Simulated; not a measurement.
# Sensitivity of the gradients in BeH2O2 to the input

Cell: a structure deposited in the COD, taken as it stands.

```
Be H O
1.0
     4.52590    0.00000    0.00000
     0.00000    4.63140    0.00000
     0.00000    0.00000    7.01930
Be H O
4 8 8
Cartesian
  0.1539 3.2633 4.4039
  2.1091 1.3681 0.8943
  2.4168 3.6838 2.6154
  4.3720 0.9476 6.1250
  1.2401 0.4354 3.9589
  1.0229 4.1960 0.4492
  3.5030 1.8803 3.0604
  3.2858 2.7511 6.5701
  1.5931 1.9776 5.4652
  0.6698 2.6538 1.9556
  3.8561 0.3381 1.5541
  2.9328 4.2933 5.0637
  0.8563 0.5007 0.3159
  1.4066 4.1307 3.8255
  3.1193 1.8150 6.7034
  3.6696 2.8164 3.1938
  0.6911 1.9081 5.1072
  1.5718 2.7233 1.5976
  2.9541 0.4076 1.9121
  3.8348 4.2238 5.4217
```

Atom numbers follow the list; atoms alike are taken as one site, whose name carries the number of the first.

Reference run. The numbers come from a DFT calculation (PBE, plane waves and PAW, scalar-relativistic, 420 eV cutoff, Γ-centred 5×5×4 k-points, Fermi–Dirac smearing 0.02 eV).

(1) The input is changed as follows: `hamiltonian.pseudopotentials`: {kind: paw} → {kind: paw, source: dft}. What happens to V_zz (10²¹ V/m²) and η?

Answers

(1) 

| site | atom | V_zz reference | η reference | V_zz changed | η changed |
| --- | --- | --- | --- | --- | --- |
| Be | 1 | -0.063 | 0.95 | -0.068 | 0.89 |
| H5 | 5 | 4.30 | 0.05 | 4.11 | 0.05 |
| H9 | 9 | 3.89 | 0.05 | 3.72 | 0.05 |
| O13 | 13 | 10.63 | 0.51 | 10.47 | 0.51 |
| O17 | 17 | 10.73 | 0.50 | 10.57 | 0.50 |

The largest change of V_zz is on H5, from 4.30 to 4.11. In per cent, |V_zz| changes by -4 on H, -2 on O (all sites that start above 0.5). The cutoff that the program takes moves with it, from 420 to 960 eV. The changed run reads another set of PAW files, with 72 valence electrons a neutral cell instead of 64. SCF iterations: 7 and 9.

On the reference run: At this cell the principal stresses reach 7 GPa in size with PBE, which can matter for small gradients. The largest force is 0.9 eV/Å, so the atoms aren't at the calculated equilibrium and relaxing them would move these values.

Timing: of two timed runs behind this (inputs of 20 atoms), the shorter needed 35 s of wall time and the longer 2.2 min, on one thread of Arm Neoverse V1. Launch command: `dft run input.yaml --threads 1 --pin off --max-ram 2560MiB --backend cpu --events-out ev --progress --plain --runs-dir out`. The hosts were shared, so the times are rough. The program was a development build.
